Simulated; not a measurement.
# Ba₂NCl: input, output and frames of a trajectory

Method: DFT PBE, scalar-relativistic, plane waves, PAW. The runs took a 420 eV cutoff, a shifted (0.5, 0.5, 0.5 steps) 2×2×2 mesh and Fermi–Dirac smearing (0.16 eV). The mesh is coarse. No spin polarisation.

16 atoms, starting at 1.06 times the perfect crystal's volume (space group R-3m, the cell as given, not relaxed at this level); Langevin thermostat at 1800 K (friction 0.05 fs⁻¹), fixed cell; 43 steps of 4 fs. The run is short and not equilibrated. The time step is on the long side.

The run converged.

Time: 2.4 min on 4 threads of Intel(R) Xeon(R) 6975P-C (Granite Rapids), on a shared host, peak memory 1.2 GiB.

Command:
```bash
dft run input.yaml --threads 4 --pin off --max-ram 5120MiB --backend cpu --events-out ev --progress --plain --runs-dir out
```

Input:
```yaml
crystal:
  lattice:
    - [4.2133085429, -7.2976644643, 0.0]
    - [8.4266170858, 0.0, 0.0]
    - [4.2133085429, -2.4325548214, 7.7979391981]
  atoms:
    - { symbol: Ba, position: [0.26854418, 0.76854418, 0.69436746] }
    - { symbol: Ba, position: [0.76854418, 0.76854418, 0.69436746] }
    - { symbol: Ba, position: [0.26854418, 0.26854418, 0.69436746] }
    - { symbol: Ba, position: [0.76854418, 0.26854418, 0.69436746] }
    - { symbol: Ba, position: [0.73145582, 0.23145582, 0.30563254] }
    - { symbol: Ba, position: [0.23145582, 0.23145582, 0.30563254] }
    - { symbol: Ba, position: [0.73145582, 0.73145582, 0.30563254] }
    - { symbol: Ba, position: [0.23145582, 0.73145582, 0.30563254] }
    - { symbol: "N", position: [0.0, 0.5, 0.5] }
    - { symbol: "N", position: [0.5, 0.5, 0.5] }
    - { symbol: "N", position: [0.0, 0.0, 0.5] }
    - { symbol: "N", position: [0.5, 0.0, 0.5] }
    - { symbol: Cl, position: [0.5, 0.0, 0.0] }
    - { symbol: Cl, position: [0.0, 0.0, 0.0] }
    - { symbol: Cl, position: [0.5, 0.5, 0.0] }
    - { symbol: Cl, position: [0.0, 0.5, 0.0] }
basis:
  ecutwfc: 420
kpoints:
  mp_grid: { grid: [2, 2, 2], shift: [0.5, 0.5, 0.5] }
hamiltonian:
  xc: pbe
scf:
  occupations: { method: fermi_dirac, width: 0.1551 }
  lower_state_search: "off"
  convergence: { dr2_threshold: 1.0e-07 }
output:
  forces: true
  stress: true
md:
  timestep: 4.0
  n_steps: 43
  ensemble: nvt_langevin
  temperature: 1800.0
  initial_velocities: maxwell_boltzmann
  seed: 15351
  friction: 0.05
```

Output (its end):
```
...
md step    43: t =   172.00 fs T =  1493.4 K  F+E_penalty+E_count = -53469.38669977 eV  E_kin = 3.088683 eV  P_inst = -0.2273 GPa (10 SCF iters)
SCF converged after 10 iterations
Free energy (F): -53469.386700 eV
Harris-Foulkes:  -53469.386700 eV  (|F-HF|=6.31e-8)
Internal energy: -53469.321502 eV  (E = F + TS)
E sigma→0 (E₀):  -53469.354101 eV
Entropy (-TS):   -0.065197 eV (-4.075 meV/atom)
Fermi energy:    7.966022 eV
--- Per-component energies (eV) ---
  E_band       = -433.972026
  E_kinetic    = 2504.042885
  E_local      = -4410.387865  (includes V_loc(G=0)·N_el)
  E_nonlocal   = 754.434875
  E_hartree    = 1474.342186
  E_xc         = -2018.374616
  E_vxc        = -1884.960622  (∫ρ·V_xc dr)
  E_paw        = -44949.663465  (= ΣΔE_a)
  E_vpaw       = -345.786578  (= ΣTr[D̂ρ^β])
  E_aug_tail   = 0.000697  (compensation charges beyond the density's cutoff)
  E_ewald      = -6823.716198
  E_smearing   = -0.065197  (= −TS)
  E_closure    = 0.000000  (closes the sum)
  Σ components = -53469.386700   (vs F -53469.386700, Δ=0.00e0)
--- Forces (eV/Å), atoms counted from 1 ---
  atom   1  Ba     1.46206975    -0.45902409    -0.18912688
  atom   2  Ba    -0.64992554     1.64387556    -0.09802210
  atom   3  Ba    -0.93016897    -0.36504692     0.14719046
  atom   4  Ba    -0.24295487     0.34883638    -0.64114851
  atom   5  Ba     0.21064562    -0.91330304     0.30948879
  atom   6  Ba    -0.26519175     0.20382029     0.31829486
  atom   7  Ba     0.49904934    -0.57605056     0.91842177
  atom   8  Ba    -1.10213892     0.52386031    -1.69490370
  atom   9  N     -0.66448795    -0.47280869     0.00915338
  atom  10  N      1.37573300    -0.13049991     0.74587920
  atom  11  N      0.78063705    -0.58235716     0.63849335
  atom  12  N     -0.31631488     0.78213964    -0.25906206
  atom  13  Cl     0.26856566     0.18434734    -0.38332200
  atom  14  Cl    -0.40406606    -0.28786359     0.10866325
  atom  15  Cl    -0.39293471     0.32434431     0.01663455
  atom  16  Cl     0.37162393    -0.22417513     0.05325890
  max |Σ_I F_I| component: 1.41e-4 eV/Å
--- Stress (GPa, compression-positive) ---
       -1.838180       0.081696      -0.173510
        0.081696      -0.063989       0.676044
       -0.173510       0.676044      -0.843657
  P = ⅓ Tr σ = -0.9153 GPa (-9.153 kbar)
--- MD trajectory: 43 steps, t = 0.0 → 172.0 fs ---
  final state: T = 1493.4 K   F+E_penalty+E_count = -53469.38669977 eV   E_kin = 3.088683 eV
```

Frames along the run (Å, eV/Å; dE is the potential energy from the first frame):

```xyz
16
Lattice="4.213 -7.298 0.000 8.427 0.000 0.000 4.213 -2.433 7.798" Properties=species:S:1:pos:R:3:forces:R:3 pbc="T T T" time_fs=0.00 dE_eV=0.0000 T_K=1688
Ba   10.533   -3.649    5.415    0.000    0.000   -0.296
Ba   12.640   -7.298    5.415    0.000    0.000   -0.296
Ba    6.320   -3.649    5.415    0.000    0.000   -0.296
Ba    8.427   -7.298    5.415    0.000    0.000   -0.296
Ba    6.320   -6.081    2.383    0.000    0.000    0.296
Ba    4.213   -2.433    2.383    0.000    0.000    0.296
Ba   10.533   -6.081    2.383    0.000    0.000    0.296
Ba    8.427   -2.433    2.383    0.000    0.000    0.296
N     6.320   -1.216    3.899    0.000    0.000    0.000
N     8.427   -4.865    3.899    0.000    0.000    0.000
N     2.107   -1.216    3.899    0.000    0.000    0.000
N     4.213   -4.865    3.899    0.000    0.000    0.000
Cl    2.107   -3.649    0.000    0.000    0.000    0.000
Cl    0.000    0.000    0.000    0.000    0.000    0.000
Cl    6.320   -3.649    0.000    0.000    0.000    0.000
Cl    4.213    0.000    0.000    0.000    0.000    0.000
16
Lattice="4.213 -7.298 0.000 8.427 0.000 0.000 4.213 -2.433 7.798" Properties=species:S:1:pos:R:3:forces:R:3 pbc="T T T" time_fs=16.00 dE_eV=0.4165 T_K=1484
Ba   10.556   -3.663    5.407    0.246    0.174   -0.190
Ba   12.612   -7.229    5.330    0.213   -0.189    0.002
Ba    6.365   -3.649    5.457   -0.255    0.172   -0.438
Ba    8.413   -7.312    5.423   -0.141   -0.210   -0.512
Ba    6.335   -6.106    2.401    0.098    0.281   -0.235
Ba    4.154   -2.470    2.365    0.283    0.168    0.370
Ba   10.515   -6.061    2.410   -0.242   -0.214   -0.266
Ba    8.370   -2.467    2.398   -0.044    0.089   -0.261
N     6.409   -1.309    3.834   -0.136    0.398    0.435
N     8.457   -4.874    3.500    0.347   -0.048    0.927
N     2.177   -1.013    3.766    0.076   -0.353    0.724
N     4.386   -4.633    4.084   -0.627   -0.223    0.191
Cl    2.081   -3.732    0.037    0.045    0.134   -0.169
Cl   -0.101    0.230    0.013    0.129   -0.247   -0.217
Cl    6.251   -3.588    0.047    0.060    0.047   -0.302
Cl    4.306    0.009   -0.006   -0.050    0.021   -0.057
16
Lattice="4.213 -7.298 0.000 8.427 0.000 0.000 4.213 -2.433 7.798" Properties=species:S:1:pos:R:3:forces:R:3 pbc="T T T" time_fs=28.00 dE_eV=0.8013 T_K=1677
Ba   10.556   -3.664    5.431    0.093    0.350   -0.217
Ba   12.608   -7.136    5.291    0.222   -0.564    0.221
Ba    6.349   -3.628    5.473   -0.045    0.304   -0.356
Ba    8.361   -7.314    5.417   -0.138   -0.227   -0.277
Ba    6.305   -6.147    2.465    0.096    0.553   -0.717
Ba    4.122   -2.501    2.372    0.389    0.141    0.391
Ba   10.475   -6.082    2.412   -0.202   -0.200   -0.541
Ba    8.276   -2.492    2.376    0.263    0.163   -0.526
N     6.453   -1.455    3.805   -0.572    0.713    0.548
N     8.476   -4.835    3.354    0.393   -0.378    1.282
N     2.186   -0.971    3.860    0.284   -0.547    0.834
N     4.506   -4.707    4.093   -0.984   -0.117    0.154
Cl    2.136   -3.680    0.062   -0.018    0.025   -0.220
Cl   -0.137    0.258   -0.007    0.153   -0.269   -0.246
Cl    6.203   -3.572    0.021    0.083    0.042   -0.302
Cl    4.319   -0.024   -0.003   -0.018    0.011   -0.029
16
Lattice="4.213 -7.298 0.000 8.427 0.000 0.000 4.213 -2.433 7.798" Properties=species:S:1:pos:R:3:forces:R:3 pbc="T T T" time_fs=44.00 dE_eV=1.0259 T_K=2076
Ba   10.579   -3.610    5.509   -0.306    0.400   -0.590
Ba   12.635   -7.023    5.271   -0.049   -1.153    0.743
Ba    6.311   -3.576    5.483    0.343    0.136    0.255
Ba    8.327   -7.330    5.436    0.221   -0.060   -0.111
Ba    6.256   -6.145    2.487    0.445    0.323   -0.451
Ba    4.072   -2.539    2.418    0.284    0.106    0.490
Ba   10.418   -6.149    2.402   -0.068    0.026   -0.568
Ba    8.190   -2.464    2.343    0.393   -0.153    0.043
N     6.409   -1.562    4.045   -0.376    1.088   -0.393
N     8.663   -4.783    3.339   -0.288   -0.274    0.959
N     2.278   -1.130    4.009    0.058    0.025    0.158
N     4.581   -4.792    4.119   -0.932   -0.103   -0.477
Cl    2.273   -3.614    0.138   -0.310   -0.144   -0.268
Cl   -0.133    0.296   -0.033    0.164   -0.359   -0.031
Cl    6.156   -3.580   -0.011    0.234    0.030   -0.078
Cl    4.211   -0.080   -0.100    0.186    0.110    0.317
16
Lattice="4.213 -7.298 0.000 8.427 0.000 0.000 4.213 -2.433 7.798" Properties=species:S:1:pos:R:3:forces:R:3 pbc="T T T" time_fs=56.00 dE_eV=1.3120 T_K=1809
Ba   10.556   -3.614    5.605   -0.361    0.336   -0.816
Ba   12.620   -7.025    5.314   -0.111   -1.224    0.877
Ba    6.265   -3.505    5.506    0.172   -0.618    0.743
Ba    8.292   -7.308    5.448    0.406    0.091    0.078
Ba    6.239   -6.123    2.489    0.357    0.211   -0.250
Ba    4.049   -2.565    2.485    0.116    0.030    0.502
Ba   10.371   -6.201    2.395    0.354   -0.076   -0.597
Ba    8.190   -2.449    2.391    0.429   -0.424    0.358
N     6.395   -1.541    4.241   -0.151    1.325   -1.279
N     8.785   -4.854    3.404   -0.926    0.385    0.872
N     2.301   -1.206    4.140   -0.126   -0.025   -0.385
N     4.570   -4.875    4.116   -0.583    0.230   -0.806
Cl    2.333   -3.628    0.189   -0.401   -0.110   -0.211
Cl   -0.164    0.270   -0.033    0.230   -0.381    0.068
Cl    6.191   -3.670   -0.073    0.260    0.135    0.247
Cl    4.120   -0.054   -0.202    0.335    0.113    0.598
16
Lattice="4.213 -7.298 0.000 8.427 0.000 0.000 4.213 -2.433 7.798" Properties=species:S:1:pos:R:3:forces:R:3 pbc="T T T" time_fs=72.00 dE_eV=1.1554 T_K=2217
Ba   10.471   -3.643    5.710    0.146    0.316   -1.215
Ba   12.553   -7.168    5.453    0.186   -0.306   -0.175
Ba    6.227   -3.440    5.528   -0.386   -0.515    0.002
Ba    8.284   -7.310    5.466    0.271    0.364    0.098
Ba    6.215   -6.074    2.478    0.076    0.217    0.209
Ba    4.032   -2.537    2.540    0.130   -0.163    0.718
Ba   10.331   -6.304    2.363    0.537    0.094   -0.277
Ba    8.234   -2.541    2.434    0.432   -0.247    0.151
N     6.449   -1.452    4.065   -0.033    0.516   -0.315
N     8.722   -4.965    3.415   -1.164    0.399    0.836
N     2.318   -1.271    4.333   -0.479   -0.145   -0.596
N     4.457   -4.792    4.066   -0.019   -0.208   -0.217
Cl    2.414   -3.721    0.308   -0.527    0.033   -0.446
Cl   -0.187    0.314    0.001    0.343   -0.527    0.012
Cl    6.204   -3.675   -0.101    0.273    0.028    0.456
Cl    4.078    0.015   -0.274    0.215    0.142    0.759
16
Lattice="4.213 -7.298 0.000 8.427 0.000 0.000 4.213 -2.433 7.798" Properties=species:S:1:pos:R:3:forces:R:3 pbc="T T T" time_fs=88.00 dE_eV=1.2667 T_K=1555
Ba   10.439   -3.618    5.758    0.169    0.188   -1.402
Ba   12.501   -7.288    5.530    0.406    0.262   -0.873
Ba    6.127   -3.444    5.493   -0.141   -0.462   -0.609
Ba    8.316   -7.302    5.514   -0.116    0.529   -0.506
Ba    6.140   -6.011    2.495    0.460   -0.173    0.137
Ba    4.053   -2.520    2.530   -0.005   -0.069    0.383
Ba   10.354   -6.373    2.269   -0.266    0.725    0.616
Ba    8.285   -2.562    2.435    0.515   -0.254   -0.268
N     6.398   -1.473    3.739   -0.122    0.425    0.720
N     8.435   -4.874    3.470    0.014   -0.254    0.662
N     2.414   -1.183    4.227   -0.782   -0.464    0.125
N     4.375   -4.832    3.912   -0.205   -0.076    0.762
Cl    2.406   -3.803    0.279   -0.528    0.129   -0.488
Cl   -0.107    0.318    0.017    0.122   -0.614   -0.087
Cl    6.180   -3.746   -0.129    0.386    0.230    0.370
Cl    4.059    0.086   -0.227    0.095   -0.123    0.458
16
Lattice="4.213 -7.298 0.000 8.427 0.000 0.000 4.213 -2.433 7.798" Properties=species:S:1:pos:R:3:forces:R:3 pbc="T T T" time_fs=100.00 dE_eV=1.5090 T_K=2007
Ba   10.371   -3.616    5.770    0.445    0.202   -1.471
Ba   12.519   -7.390    5.526    0.229    0.658   -0.714
Ba    6.071   -3.520    5.476    0.065   -0.329   -0.341
Ba    8.348   -7.316    5.486    0.046    0.540   -0.358
Ba    6.101   -5.963    2.489    0.615   -0.043    0.142
Ba    4.098   -2.508    2.518   -0.204   -0.077    0.042
Ba   10.370   -6.408    2.252   -0.391    0.789    0.591
Ba    8.326   -2.539    2.491    0.313   -0.355   -0.327
N     6.271   -1.476    3.738    0.528    0.798    0.560
N     8.322   -4.787    3.559    0.118   -0.364    0.487
N     2.561   -1.303    4.226   -1.514   -0.195    0.244
N     4.399   -4.675    3.915   -0.304   -0.860    0.563
Cl    2.300   -3.767    0.221   -0.416    0.065   -0.396
Cl   -0.061    0.313   -0.032   -0.048   -0.523    0.155
Cl    6.204   -3.653   -0.108    0.400    0.041    0.294
Cl    4.023    0.225   -0.196    0.118   -0.346    0.528
16
Lattice="4.213 -7.298 0.000 8.427 0.000 0.000 4.213 -2.433 7.798" Properties=species:S:1:pos:R:3:forces:R:3 pbc="T T T" time_fs=116.00 dE_eV=1.6385 T_K=2046
Ba   10.329   -3.612    5.758    0.734   -0.283   -1.000
Ba   12.583   -7.560    5.511   -0.152    1.395   -0.883
Ba    6.053   -3.644    5.467    0.374    0.048    0.463
Ba    8.362   -7.331    5.461    0.166    0.247   -0.036
Ba    5.998   -5.945    2.517    0.614    0.154    0.101
Ba    4.092   -2.472    2.533   -0.275   -0.350    0.663
Ba   10.366   -6.439    2.172   -0.169    0.602    0.838
Ba    8.367   -2.566    2.619    0.214    0.484   -0.871
N     6.264   -1.299    3.967    0.040    0.544   -0.289
N     8.161   -4.628    3.599   -0.067   -1.294    0.671
N     2.488   -1.541    4.414   -0.907    0.238   -0.437
N     4.370   -4.782    4.162   -0.511   -0.594   -0.781
Cl    2.111   -3.693    0.202   -0.040    0.005   -0.125
Cl    0.041    0.272    0.008   -0.270   -0.267    0.134
Cl    6.250   -3.623   -0.099    0.132   -0.098    0.467
Cl    3.962    0.309   -0.167    0.117   -0.833    1.084
16
Lattice="4.213 -7.298 0.000 8.427 0.000 0.000 4.213 -2.433 7.798" Properties=species:S:1:pos:R:3:forces:R:3 pbc="T T T" time_fs=128.00 dE_eV=2.1057 T_K=1978
Ba   10.322   -3.632    5.750    0.601   -0.866   -0.424
Ba   12.634   -7.629    5.465   -0.239    1.832   -0.923
Ba    6.051   -3.684    5.453   -0.169   -0.202    0.370
Ba    8.390   -7.354    5.468    0.047    0.238    0.054
Ba    5.939   -5.892    2.431    0.480    0.008    0.215
Ba    4.108   -2.434    2.556   -0.548   -0.469    0.586
Ba   10.330   -6.443    2.153    0.384    0.504    1.106
Ba    8.427   -2.634    2.721    0.484    1.938   -1.774
N     6.300   -1.048    4.116   -0.575   -0.241   -0.687
N     8.029   -4.487    3.742   -0.431   -2.315    1.249
N     2.400   -1.698    4.450    0.000    0.758   -0.898
N     4.229   -5.030    4.123    0.207    0.283   -0.677
Cl    2.029   -3.671    0.232    0.127    0.068   -0.044
Cl    0.036    0.305    0.016   -0.327   -0.291    0.068
Cl    6.316   -3.599   -0.086   -0.043   -0.181    0.593
Cl    3.935    0.361   -0.140    0.003   -1.063    1.187
16
Lattice="4.213 -7.298 0.000 8.427 0.000 0.000 4.213 -2.433 7.798" Properties=species:S:1:pos:R:3:forces:R:3 pbc="T T T" time_fs=144.00 dE_eV=1.9163 T_K=2626
Ba   10.260   -3.687    5.712    0.856   -0.898   -0.264
Ba   12.696   -7.640    5.376   -0.273    1.794   -0.077
Ba    6.056   -3.725    5.507   -0.333   -0.455    0.299
Ba    8.452   -7.357    5.501   -0.157    0.373   -0.388
Ba    5.938   -5.799    2.374    0.399   -0.251    0.263
Ba    4.206   -2.422    2.583   -0.819   -0.521    0.508
Ba   10.297   -6.373    2.149    0.592    0.442    1.052
Ba    8.521   -2.645    2.773   -0.023    0.688   -1.368
N     6.395   -0.825    4.058   -1.054   -0.753   -0.583
N     7.818   -4.618    3.868    0.154   -0.843    0.509
N     2.193   -1.787    4.330    0.568    0.851   -0.758
N     4.182   -5.012    4.059    0.318    0.594   -0.551
Cl    1.965   -3.705    0.287    0.228    0.218   -0.136
Cl   -0.064    0.335   -0.071   -0.233   -0.400    0.297
Cl    6.405   -3.579   -0.095   -0.153   -0.260    0.575
Cl    3.970    0.219   -0.108   -0.071   -0.578    0.620
16
Lattice="4.213 -7.298 0.000 8.427 0.000 0.000 4.213 -2.433 7.798" Properties=species:S:1:pos:R:3:forces:R:3 pbc="T T T" time_fs=156.00 dE_eV=2.2517 T_K=1810
Ba   10.172   -3.705    5.676    1.282   -0.314   -0.299
Ba   12.743   -7.635    5.354   -0.331    2.037    0.504
Ba    6.097   -3.736    5.548   -0.606   -0.540    0.227
Ba    8.495   -7.375    5.498   -0.228    0.549   -0.660
Ba    5.948   -5.765    2.361    0.217   -0.751    0.012
Ba    4.209   -2.457    2.603   -0.617   -0.344    0.312
Ba   10.304   -6.258    2.157    0.741   -0.033    1.063
Ba    8.602   -2.632    2.811   -0.884    0.156   -1.585
N     6.526   -0.799    4.000   -1.365   -0.720   -0.591
N     7.596   -4.789    3.899    1.495    0.039    0.661
N     2.055   -1.560    4.130    1.024   -0.515    0.165
N     4.206   -4.967    4.003   -0.375    1.053   -0.181
Cl    1.957   -3.673    0.297    0.317    0.253   -0.176
Cl   -0.065    0.359   -0.098   -0.392   -0.482    0.264
Cl    6.529   -3.608   -0.052   -0.331    0.109    0.173
Cl    3.965    0.189    0.040    0.054   -0.497    0.114
16
Lattice="4.213 -7.298 0.000 8.427 0.000 0.000 4.213 -2.433 7.798" Properties=species:S:1:pos:R:3:forces:R:3 pbc="T T T" time_fs=172.00 dE_eV=2.1668 T_K=1493
Ba   10.104   -3.685    5.695    1.462   -0.459   -0.189
Ba   12.730   -7.611    5.383   -0.650    1.644   -0.098
Ba    6.169   -3.749    5.570   -0.930   -0.365    0.147
Ba    8.492   -7.392    5.429   -0.243    0.349   -0.641
Ba    5.999   -5.729    2.342    0.211   -0.913    0.309
Ba    4.191   -2.520    2.569   -0.265    0.204    0.318
Ba   10.385   -6.132    2.232    0.499   -0.576    0.918
Ba    8.691   -2.625    2.790   -1.102    0.524   -1.695
N     6.428   -0.834    3.882   -0.664   -0.473    0.009
N     7.671   -4.725    3.901    1.376   -0.130    0.746
N     2.072   -1.310    3.956    0.781   -0.582    0.638
N     4.109   -4.933    4.016   -0.316    0.782   -0.259
Cl    2.017   -3.635    0.316    0.269    0.184   -0.383
Cl   -0.073    0.303   -0.085   -0.404   -0.288    0.109
Cl    6.614   -3.705   -0.085   -0.393    0.324    0.017
Cl    3.838    0.056    0.089    0.372   -0.224    0.053
```